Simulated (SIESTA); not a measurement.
The system is NiSe (Sederholmite).

```
Se Ni
1.0
     3.66130    0.00000    0.00000
    -1.83065    3.17078    0.00000
     0.00000    0.00000    5.35620
Se Ni
2 2
Direct
  0.66667 0.33333 0.75000
  0.33333 0.66667 0.25000
  0.00000 0.00000 0.50000
  0.00000 0.00000 0.00000
```

| Item | Value |
| --- | --- |
| Program | SIESTA 5.4.2 |
| Task | single point |
| Functional | PBE |
| Potentials or basis | PseudoDojo 0.4 standard (PBE files) |
| Basis | DZP (energy shift 0.002 Ry) |
| Grid cutoff | 800 Ry |
| Energy shift | 0.002 Ry |
| k mesh | 8 × 8 × 5 |
| Occupations | fermi-dirac, width 0.05 eV |
| Spin | collinear spin, ferromagnetic start |
| Starting moments | [0.0, 0.0, 1.0, 1.0] μB |

On this cell: pressure 5.2 GPa; largest force under 0.003 eV/Å; net moment 0.00 μB per cell; band gap on the k mesh none (metal or under the smearing width).

The same run follows on a disturbed copy (atoms moved at random, drawn with an rms of 0.05 Å):

```
Se Ni
1.0
     3.66130    0.00000    0.00000
    -1.83065    3.17078    0.00000
     0.00000    0.00000    5.35620
Se Ni
2 2
Direct
  0.66700 0.33290 0.75056
  0.34739 0.67441 0.24629
  0.99325 0.99167 0.49056
  0.01394 0.00965 0.00010
```

Task: What does the disturbed cell give?

Result: The energy (extrapolated to zero smearing) moves by +4.9 meV/atom; pressure 5.5 GPa; largest force 0.400 eV/Å; net moment 0.00 μB per cell; band gap on the k mesh none (metal or under the smearing width).

Forces on the atoms (eV/Å):
```
Se   0.116  0.065 -0.193
Se  -0.217 -0.160  0.024
Ni   0.156  0.157  0.333
Ni  -0.057 -0.061 -0.163
```

Stress tensor (GPa, compression positive):
```
6.43 0.35 0.03
0.35 5.96 0.01
0.03 0.01 4.05
```

Caveats: semicore shells carry a single zeta, which can move pressures by several GPa and volumes by a few percent; the basis of atomic orbitals isn't converged, which shifts pressures, moduli and gaps.

Of two timed runs behind this (PBE single point; inputs of 4 atoms), the shorter needed 2.2 min of wall time and the longer 2.4 min, on one thread of Arm Neoverse V2. Launch command of the longer: `siesta NiSe.fdf > NiSe.out 2>&1`. The hosts were shared with other jobs.
